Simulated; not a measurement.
# Ga2AsP: an axial (c/a) deformation path

An exercise on one series of results from a longer session: the logs are not shown, and one member is left open.

Program: an electronic-structure code. Level of theory: DFT r2SCAN, scalar-relativistic, plane waves, PAW. These are calculated values, not measurements.

1 further run of the same task is left out (set aside as unsound or not needed).

### Starting point

Symmetry: R3m, No. 160, trigonal system. Conventional cell: a = 3.930 Å, b = 3.930 Å, c = 19.262 Å, α = 90.00°, β = 90.00°, γ = 120.00°. Ga (site symmetry 3m) is surrounded by 3 P at 2.39 Å and 1 As at 2.45 Å. Around Ga (site symmetry 3m) lie 1 P at 2.36 Å and 3 As at 2.42 Å. P (site symmetry 3m) has 4 Ga at 2.36 to 2.39 Å in its first shell of neighbours. As (site symmetry 3m) has 4 Ga at 2.42 to 2.45 Å in its first shell of neighbours.

Structure file:

```
CELL_PARAMETERS angstrom
1.96483 1.13439 6.42050
-1.96483 1.13439 6.42050
0.00000 -2.26879 6.42050
ATOMIC_POSITIONS crystal
Ga 0.99761 0.99761 0.99761
Ga 0.50248 0.50248 0.50248
P 0.62505 0.62505 0.62505
As 0.12486 0.12486 0.12486
```

It goes back to an entry of the Materials Project, which need not be the stable form.

It is the result of an earlier relaxation at this level (volume 21.47 Å³/atom; gap on the mesh: 1.46 eV).

The first run:

input.yaml reads:

```yaml
crystal:
  lattice:
    - [1.9648289015, 1.1343944952, 6.4205015776]
    - [-1.9648289015, 1.1343944952, 6.4205015776]
    - [0.0, -2.2687889904, 6.4205015776]
  atoms:
    - { symbol: Ga, position: [0.9976126638, 0.9976126638, 0.9976126638] }
    - { symbol: Ga, position: [0.5024770881, 0.5024770881, 0.5024770881] }
    - { symbol: P, position: [0.625050415, 0.625050415, 0.625050415] }
    - { symbol: As, position: [0.124859823, 0.124859823, 0.124859823] }
basis:
  ecutwfc: 500
kpoints:
  mp_grid: { grid: [12, 12, 12] }
hamiltonian:
  xc: r2scan
scf:
  occupations: { method: gaussian, width: 0.05 }
output:
  forces: true
  stress: true
  eigenvalues: true
```

The run is started by

```bash
> dft run input.yaml --threads 1 --pin off --max-ram 2560MiB --backend cpu --events-out ev --progress --plain --runs-dir out
```

Among the steps run: The undisturbed cell; ρ = 0.850; Point ρ = 1.200; ρ = 0.920; ρ = 1.100.

One of the session's tables, all rows but one given; the rest of the session is left out.

```
    ρ  ΔE (meV/atom)  pressure (GPa)  gap on the mesh (eV)
0.850          234.3             3.9                  0.49
0.920           57.5             1.0                  0.93
1.000            0.0             0.0                  1.46
1.100              ?               ?                     ?
1.200          219.1             3.8                  0.00
```

**Question.** Estimate the row for ρ = 1.100.

Worked estimate for «ΔE (meV/atom)». A straight line through the neighbours (1.000, 0.0) and (1.200, 219.1) gives 0.0 + (219.1 − 0.0) × (1.100 − 1.000) / (1.200 − 1.000) = 109.6; a parabola fitted to 3 rows on both sides gives 44.8.

**Answer.** ΔE (meV/atom): 64.3; pressure (GPa): 1.1; gap on the mesh (eV): 0.96. In «ΔE (meV/atom)» the line misses by +45.3 and the parabola by -19.5.

Where the gap reads zero, the mesh chosen for the insulator is on the coarse side.

Wall-clock times with 4 atoms in the input, where recorded: r2SCAN cell relaxation, 2.6 min on one thread of Intel Xeon 6975P-C (Granite Rapids); r2SCAN single point (5 runs), 2.1 to 3.1 min each on one thread of Intel Xeon at 2.5 GHz (Skylake/Cascade Lake). This isn't a like-for-like benchmark. The hosts were shared, and the program was a development build.
